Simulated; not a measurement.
Crystal: BaZnAsF.

```
Ba As Zn F
1.0
     4.29923    0.00000    0.00000
     0.00000    4.29923    0.00000
     0.00000    0.00000    9.62169
Ba As Zn F
2 2 2 2
Direct
  0.50000 0.00000 0.16451
  0.00000 0.50000 0.83549
  0.50000 0.00000 0.65661
  0.00000 0.50000 0.34339
  0.00000 0.00000 0.50000
  0.50000 0.50000 0.50000
  0.00000 0.00000 0.00000
  0.50000 0.50000 0.00000
```

The cell is a database's computed one.

* Program: an electronic-structure code
* Task: single point
* Functional: PBEsol
* Potentials or basis: built-in PAW
* Cutoff: 420 eV (not typed: the program's choice for these potentials)
* k mesh: 6 × 6 × 3
* Occupations: fermi-dirac, width 0.05 eV
* Spin: no spin polarisation

On this cell: pressure -3.9 GPa; largest force 0.289 eV/Å; band gap on the k mesh 0.19 eV, direct.

The same run follows on a disturbed copy (atoms moved at random, drawn with an rms of 0.05 Å):

```
CELL_PARAMETERS angstrom
4.29923 0.00000 0.00000
0.00000 4.29923 0.00000
0.00000 0.00000 9.62169
ATOMIC_POSITIONS crystal
Ba 0.49179 0.98889 0.16187
Ba 0.00420 0.51495 0.83430
As 0.49144 0.00691 0.65549
As 0.00478 0.49904 0.34262
Zn 0.98961 0.98247 0.49883
Zn 0.50563 0.49523 0.49906
F 0.00460 0.00347 0.00341
F 0.49945 0.50443 0.99755
```

Task: What does the disturbed cell give?

Result: The energy moves by +2.7 meV/atom; pressure -3.8 GPa; largest force 0.314 eV/Å; band gap on the k mesh 0.25 eV, direct.

Forces in eV/Å, atoms in the order of the input:
```
Ba   0.144  0.174 -0.148
Ba  -0.072 -0.139  0.272
As   0.014 -0.040 -0.212
As  -0.013 -0.155  0.250
Zn   0.073  0.184  0.005
Zn  -0.067  0.016 -0.021
F   -0.103  0.011 -0.127
F    0.024 -0.050 -0.020
```

Stress tensor (GPa, compression positive):
```
-3.93  0.01  0.04
 0.01 -3.88  0.24
 0.04  0.24 -3.52
```

Caveats: odd divisions of the mesh miss points on the zone boundary, where band edges often lie, so the gap on the mesh can be too wide; spin-orbit coupling is left out, which moves the levels of the heavy elements; the PAW data sets come from PBE, with cores solved anew for the run's functional, which leaves a small shift of forces and pressure.

A k mesh can miss the band edges.

Timing: of two timed runs behind this (PBEsol single point; inputs of 8 atoms), the shorter needed 5.8 s of wall time and the longer 12 s, on 4 threads of Intel Xeon Platinum 8488C (Sapphire Rapids). Launch command: `dft run input.yaml --threads 4 --pin off --max-ram 11264MiB --backend cpu --events-out ev --progress --plain --runs-dir out`. The hosts were shared, and the program was a development build.
